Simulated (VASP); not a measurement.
Wanted: the native input for a VASP 6.6.1 run.

| Quantity | Value |
| --- | --- |
| Task | electric field gradients |
| Functional | PBE |
| Potentials or basis | VASP PAW PBE potentials, release 64 (Mo_sv, Se) |
| Cutoff | 520 eV |
| k mesh | 13 × 13 × 13 |
| Occupations | fermi-dirac, width 0.08 eV |
| Spin | no spin polarisation |
| Dipole correction | no |
| Further INCAR settings | ALGO = Fast; EDIFF = 1e-08; NBANDS = 20 |

The structure of MoSe2 lies in POSCAR:

```
MoSe2
1.0
    1.6404958853      0.9471407410      6.4423811094
   -1.6404958853      0.9471407410      6.4423811094
    0.0000000000     -1.8942814820      6.4423811094
Mo Se
1 2
Direct
    0.6667000000      0.6667000000      0.6667000000
    0.2503666667      0.2503666667      0.2503666667
    0.4167000000      0.4167000000      0.4167000000
```

Measurements of this composition are mostly on another form, of space group No. 194.

The cell isn't the ideal one: volume scaled by 0.99, crystal datasets.

The input as run:

INCAR

```
SYSTEM = MoSe2
  PREC = Accurate
  ENCUT = 520
  EDIFF = 1E-8
  ISMEAR = -1
  SIGMA = 0.08
  LREAL = .False.
  LASPH = .True.
  NELM = 100
  ALGO = Fast
  ISIF = 2
  LWAVE = .False.
  LCHARG = .False.
  GGA = PE
  LEFG = .True.
  NBANDS = 20
```

KPOINTS

```
Automatic mesh
0
Gamma
  13 13 13
  0 0 0
```

Potentials or basis: VASP PAW PBE potentials, release 64 (Mo_sv, Se).

The run is started by

```bash
$ cat potpaw_PBE.64/Mo_sv/POTCAR potpaw_PBE.64/Se/POTCAR > POTCAR
$ mpirun -np 1 vasp_std > vasp.out
```

It gave:

| Quantity | Value |
| --- | --- |
| Pressure | 9.5 GPa |
| Largest force | 1.345 eV/Å |
| Band gap on the k mesh | 0.92 eV, indirect (least direct gap 1.59 eV) |

Caveat: an odd mesh through Γ misses points on the zone boundary, where band edges often lie; forces of over 1 eV/Å show positions far from the minimum, so gaps and moduli don't describe the material at rest.

It took 12 min on 1 thread of Intel(R) Xeon(R) 6975P-C (Granite Rapids), with other jobs on the host, peak memory 0.54 GiB.
